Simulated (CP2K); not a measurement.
Runs of CP2K 2026.2 on ZrC. It takes space group Fm-3m (No. 225, cubic). Conventional cell: a = 4.730 Å, b = 4.730 Å, c = 4.730 Å, α = 90.00°, β = 90.00°, γ = 90.00°. Around Zr (site symmetry m-3m) lie 6 C at 2.36 to 2.37 Å. C (site symmetry m-3m) is surrounded by 6 Zr at 2.36 to 2.37 Å. 

```tsv
level	cutoff of the non-local correlation (Ry)	gap on the mesh (eV)	pressure (GPa)	relaxed volume (Å³/atom)
LDA	-	none	0.0	12.75
PBE	-	none	0.0	13.17
rev-vdW-DF2	300	none	0.0	(a)
PBEsol	-	none	0.0	12.88
```

Alike in all rows: task relaxation of cell and atoms; potentials or basis POTENTIAL_UZH Zr GTH-PBE-q12, C GTH-PBE-q4; TZVP-MOLOPT-PBE-GTH basis; no spin polarisation; cell relaxed; k mesh 7 × 7 × 7; smearing fermi-dirac 0.05 eV.

Task: Fill in the values left out.

Result: (a) 13.08.

Caveats: the basis of atomic orbitals isn't converged, which shifts pressures, moduli and gaps; the run breaks the cell's symmetry a little; the potentials were made for another functional, which shifts forces and pressure (some runs).

A k mesh can miss the band edges, and the runs leave out spin-orbit coupling on Zr.

A gap of «none» marks a metal or a gap under the smearing width.

Wall times with 2 atoms in the input: PBE cell relaxation, 4.8 min; LDA cell relaxation, 6.3 min; PBEsol cell relaxation, 7 min; rev-vdW-DF2 cell relaxation, 9.5 min. They ran on one thread of Arm Neoverse V1. Launch command: `OMP_NUM_THREADS=1 cp2k.psmp -i zrc_vcrelax.inp -o zrc_vcrelax.out`. This isn't a like-for-like benchmark. The hosts were shared, so the times are rough.
